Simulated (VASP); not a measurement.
YAlNi:

```
Y Al Ni
1.0
     6.93797    0.00000    0.00000
    -3.46899    6.00846    0.00000
     0.00000    0.00000    3.88789
Y Al Ni
3 3 3
Cartesian
  -2.0226 3.5032 0.0000
  4.0451 0.0000 0.0000
  1.4464 2.5053 0.0000
  1.6134 0.0000 1.9439
  2.6623 4.6112 1.9439
  -0.8067 1.3972 1.9439
  3.4690 2.0028 1.9439
  0.0000 0.0000 0.0000
  0.0000 4.0056 1.9439
```

The cell is a database's computed one.

- Program: VASP 6.6.1
- Task: relaxation of cell and atoms
- Functional: PBEsol
- Potentials or basis: VASP PAW PBE potentials, release 64 (Y_sv, Al, Ni)
- Cutoff: 600 eV
- k mesh: 6 × 6 × 9
- Occupations: methfessel-paxton, width 0.1 eV
- Spin: no spin polarisation

At the start: pressure -2.2 GPa; volume 18.01 Å³/atom.

Problem. How do energy, volume and symmetry change on relaxing?

Solution. Over 10 steps the energy falls by 3.3 meV/atom and the volume is 17.60 Å³/atom (-2.3 %); space group P-62m (No. 189, to 0.05 Å).

The path:
```
step  energy change (eV)  largest force (eV/Å)  pressure (GPa)  volume (Å³)
   1              0.0000                0.1496           -2.19       162.07
   2             -0.0173                0.1377            1.48       156.36
   3             -0.0257                0.1430            0.07       158.44
   4             -0.0281                0.0747            0.02       158.44
   5             -0.0291                0.0352           -0.02       158.43
   6             -0.0294                0.0224           -0.04       158.37
   7             -0.0295                0.0047            0.13       158.26
   8             -0.0295                0.0067            0.10       158.30
   9             -0.0294                0.0033           -0.16       158.63
  10             -0.0296                0.0031           -0.02       158.41
```

Final structure:
```yaml
crystal:
  lattice:
    - [6.86994, 0.00000, 0.00000]
    - [-3.43497, 5.94955, 0.00000]
    - [0.00000, 0.00000, 3.87554]
  atoms:
    - { symbol: Y, position: [0.00000, 0.58340, 0.00000] }
    - { symbol: Y, position: [0.58340, 0.00000, 0.00000] }
    - { symbol: Y, position: [0.41660, 0.41660, 0.00000] }
    - { symbol: Al, position: [0.23551, 0.00000, 0.50000] }
    - { symbol: Al, position: [0.76449, 0.76449, 0.50000] }
    - { symbol: Al, position: [0.00000, 0.23551, 0.50000] }
    - { symbol: Ni, position: [0.66667, 0.33333, 0.50000] }
    - { symbol: Ni, position: [0.00000, 0.00000, 0.00000] }
    - { symbol: Ni, position: [0.33333, 0.66667, 0.50000] }
```

Caveat: the PAW data sets were made with another functional, which shifts forces and pressure a little.

The PBEsol cell relaxation behind this (9 atoms in its input) needed 7.3 min on 4 MPI ranks of Intel Xeon 6975P-C (Granite Rapids). The command was `mpirun -np 4 vasp_std > vasp.out`. The host was shared, so the time is rough.
